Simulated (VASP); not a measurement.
Crystal: CaS (Oldhamite).

```
Ca S
1.0
     0.00000    2.84300    2.84300
     2.84300    0.00000    2.84300
     2.84300    2.84300    0.00000
Ca S
1 1
Direct
  0.00000 0.00000 0.00000
  0.50000 0.50000 0.50000
```

Base run:

- Program: VASP 6.6.1
- Functional: HSE03
- Potentials or basis: VASP PAW PBE potentials, release 64 (Ca_sv, S)
- Cutoff: 520 eV
- k mesh: 6 × 6 × 6
- Occupations: gaussian, width 0.02 eV
- Spin: no spin polarisation

Its results: band gap on the k mesh 3.19 eV, indirect (least direct gap 4.08 eV); pressure 0.6 GPa.

Problem. The run is repeated on the same cell with these changes: functional from HSE03 to PBE0. What comes out?

Solution. Band gap on the k mesh 4.09 eV, indirect (least direct gap 5.02 eV); pressure 0.5 GPa.

Caveats: the PAW data sets were made with another functional, which shifts forces and pressure a little.

Wall time of the runs with 2 atoms in the input: PBE0 band structure, 19 min; HSE03 band structure, 20 min. They ran on 4 MPI ranks of Intel Xeon Platinum 8375C (Ice Lake). This isn't a like-for-like benchmark. The hosts were shared, so the times are rough.
